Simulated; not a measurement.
LiNbO2: Quadrupolar parameters

The cell is a refined structure from the COD, its atoms then relaxed with PBE in this cell.

```cif
data_LiNbO2
_symmetry_space_group_name_H-M 'P6_3/mmc'
_symmetry_Int_Tables_number 194
_cell_length_a 2.9210
_cell_length_b 2.9210
_cell_length_c 10.4590
_cell_angle_alpha 90.000
_cell_angle_beta 90.000
_cell_angle_gamma 120.000
loop_
_atom_site_label
_atom_site_type_symbol
_atom_site_symmetry_multiplicity
_atom_site_Wyckoff_symbol
_atom_site_fract_x
_atom_site_fract_y
_atom_site_fract_z
Li Li 2 a 0.0000 0.0000 0.0000
Nb Nb 2 d 0.3333 0.6667 0.7500
O O 4 f 0.3333 0.6667 0.1233
```

One atom of each set is listed.

Level of theory: DFT, PBE, plane waves and PAW, scalar-relativistic, collinear spin, 420 eV cutoff, Γ-centred 12×12×3 k-points, Fermi–Dirac smearing 0.02 eV. Start moments as typed (μB): 2 on each Nb, none on the rest.

V_zz is the principal component of the electric field gradient with the largest magnitude, η = (V_xx − V_yy)/V_zz and C_Q = eQV_zz/h.

6Li: I = 1, Q = -0.8080 mb; ⁹³Nb: I = 9/2, Q = -320.0 mb; O-17: I = 5/2, Q = -25.58 mb. Quadrupole moments are those of Pyykkö's year-2017 table.

```
site  atoms                     first shell  V_zz (10²¹ V/m²)     η  C_Q (MHz)
  Li      2                   6 O at 2.12 Å             0.024  0.00      0.000
  Nb      2                   6 O at 2.14 Å              4.26  0.00      -33.0
   O      4  3 Li at 2.12 Å, 3 Nb at 2.14 Å             -1.80  0.00       1.12
```

An axis of threefold or higher order runs through Li, Nb and O, so V_zz lies along it and η is zero.

Without spin–orbit coupling (the program notes it for Nb) the gradients can shift by some per cent, and by up to a factor of two, as the program warns. The start moments die out, and the run ends without spin.

The relaxation (3 steps) took 24 s of wall time (24 s of CPU time) and 0.59 GiB at its peak, on 1 thread of Intel Xeon Platinum 8488C (Sapphire Rapids) (x86_64; 16 cores open to the job, memory cap 3.0 GiB, no GPU), a shared host with a load of 0.3 a core.
